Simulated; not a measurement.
Band structure of TlF

```
CELL_PARAMETERS angstrom
-1.88550 1.88550 3.05750
1.88550 -1.88550 3.05750
1.88550 1.88550 -3.05750
ATOMIC_POSITIONS crystal
Tl 0.00000 0.00000 0.00000
F 0.50000 0.50000 0.00000
```

Atoms are numbered in the order listed.

The cell is COD entry 1542071, as deposited and not checked against the literature; nothing was relaxed.

No spin–orbit coupling, which matters for the heavy atoms here.

Theory: DFT, LDA, all-electron LAPW, scalar-relativistic.

Sampling and basis: a Γ-centred 10×10×10 k mesh, Fermi–Dirac smearing of 0.02 eV, basis error target 0.25 meV/atom, no spin polarisation.

Points in fractions of the reciprocal vectors of this cell: Γ (0, 0, 0), X (0, 0, 0.5), P (0.25, 0.25, 0.25), N (0, 0.5, 0), M (0.5, 0.5, -0.5), S (0.345, 0.655, -0.345), S0 (-0.345, 0.345, 0.345). The path joins them by straight lines in the order Γ–X–P–N–Γ–M–S–S0–Γ; legs that retrace an earlier one aren't tabulated. Energies are in eV from the top of the valence band.

(1) Is there a gap, and where are the band edges?

(2) List the levels between -20 and 10 eV at the symmetry points.

Answers

(1) 1.82 eV, direct at N (0, 0.5, 0).

(2) 
Γ: -9.49, -9.41 (×2), -9.40, -9.25, -5.03, -2.84 (×2), -2.54, 8.53
X: -9.54, -9.32, -9.30, -9.20, -9.15, -3.91, -3.38, -2.81, -2.44, 4.19, 6.22, 6.88, 8.39
P: -9.43 (×2), -9.34, -9.21, -9.15, -3.63 (×2), -3.42, -1.45, 4.93 (×2), 5.31
N: -9.55, -9.50, -9.47, -9.30, -9.24, -5.32, -2.49, -2.36, 0.00, 1.82, 6.46, 8.04
M: -9.55, -9.35, -9.27 (×2), -9.21, -3.69, -3.06 (×2), -2.97, 2.99, 7.78 (×2), 9.45
S: -9.52, -9.38, -9.36, -9.32, -9.29, -4.71, -3.24, -2.61, -0.70, 3.52, 4.03, 7.80
S0: -9.52, -9.38, -9.36, -9.32, -9.29, -4.71, -3.24, -2.61, -0.70, 3.52, 4.03, 7.80

Cost: the run behind this (2 atoms in its input) took 46 s of wall time on one thread of Arm Neoverse V2, with a peak memory of 0.56 GiB. The command was `dft run input.yaml --threads 1 --pin off --max-ram 3072MiB --backend cpu --events-out ev --progress --plain --runs-dir out`. The host was shared with other jobs. The program was a development build.
